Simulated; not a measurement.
A run on Zr3Si2 that went wrong

The input below was meant for crystalline Zr3Si2, with PBE, plane waves and PAW.

```yaml
crystal:
  lattice:
    - [7.10277134, 0.0, 0.0]
    - [0.0, 7.10277134, 0.0]
    - [0.0, 0.0, 3.71373656]
  atoms:
    - { symbol: Zr, position: [0.17407467, 0.67407467, 0.5] }
    - { symbol: Zr, position: [0.82592533, 0.32592533, 0.5] }
    - { symbol: Zr, position: [0.32592533, 0.17407467, 0.5] }
    - { symbol: Zr, position: [0.67407467, 0.82592533, 0.5] }
    - { symbol: Zr, position: [0.0, 0.0, 0.0] }
    - { symbol: Zr, position: [0.5, 0.5, 0.0] }
    - { symbol: Si, position: [0.62185435, 0.12185435, 0.0] }
    - { symbol: Si, position: [0.37814565, 0.87814565, 0.0] }
    - { symbol: Si, position: [0.87814565, 0.62185435, 0.0] }
    - { symbol: Si, position: [0.12185435, 0.37814565, 0.0] }
basis:
  ecutwfc: 420
kpoints:
  mp_grid: { grid: [6, 6, 10] }
hamiltonian:
  xc: pbe
scf:
  occupations: { method: gaussian, width: 0.1 }
  max_iter: 3
output:
  forces: true
  stress: true
  eigenvalues: true
```

Command:

```bash
dft run input.yaml --threads 2 --pin off --max-ram 5120MiB --backend cpu --events-out ev --progress --plain --runs-dir out
```

The program printed (HF is the Harris–Foulkes energy, dr2 the density residual in eV):

```text
Pseudopotential: Zr, paw, valence charge 12, recommended cutoff 420 eV (normal)
Pseudopotential: Si, paw, valence charge 4, recommended cutoff 420 eV (normal)
Crystal: 10 atoms, lattice volume = 187.356 Å³
Basis set: ecut = 420 eV, 3673 PW (Γ), exchange–correlation on 96×96×50 points (8 copies of the dense FFT grid, shifted against one another)
Bands: 54, of which v1, the nominal top of the filled ones, is band 44 counted from 1 (43 counted from 0)
Symmetry: 16 space group operations
Space group: P4/mbm (ITA 127), of the structure as read, at distance tolerance 5.7e-5 Å
k-points: 60 of 360
Initial density: superposition of atomic densities, corrected by the library's trained network
SCF iter   1: HF=-27655.232650 eV  Δρ=2.59e-3  dr2=1.13e-2
SCF iter   2: HF=-27655.232224 eV  Δρ=1.45e-3  dr2=3.11e-3
SCF iter   3: HF=-27655.232389 eV  Δρ=3.83e-4  dr2=3.24e-4
Error: did not converge after 3 iterations: dr2 = 3.24e-4 (threshold 1.00e-7), under the density mixer `msr1`, which `scf.mixing.algorithm: auto` chose by the deck's other keys (type `scf.mixing.algorithm: msr1` to keep it); raise `scf.max_iter`, which need not help a stalled SCF …
```

**Question.** Which fault does the input hold?
A. Cartesian positions typed as fractional ones
B. No spin polarisation on a magnet
C. Starting moments far too small
D. A total moment locked at a wrong value
E. Too few SCF iterations allowed

**Answer.** E. The limit came before the density residual met its threshold. The cure is a higher or no limit.

Mended input, as a difference:

```diff
 scf:
-  max_iter: 3
```

With the mended input the run converges and gives a largest force of 0.079 eV/Å, a pressure of 0.12 GPa.

The mended run took 69 s on 2 threads of AMD EPYC (Zen 3) (shared host), peak memory 0.76 GiB.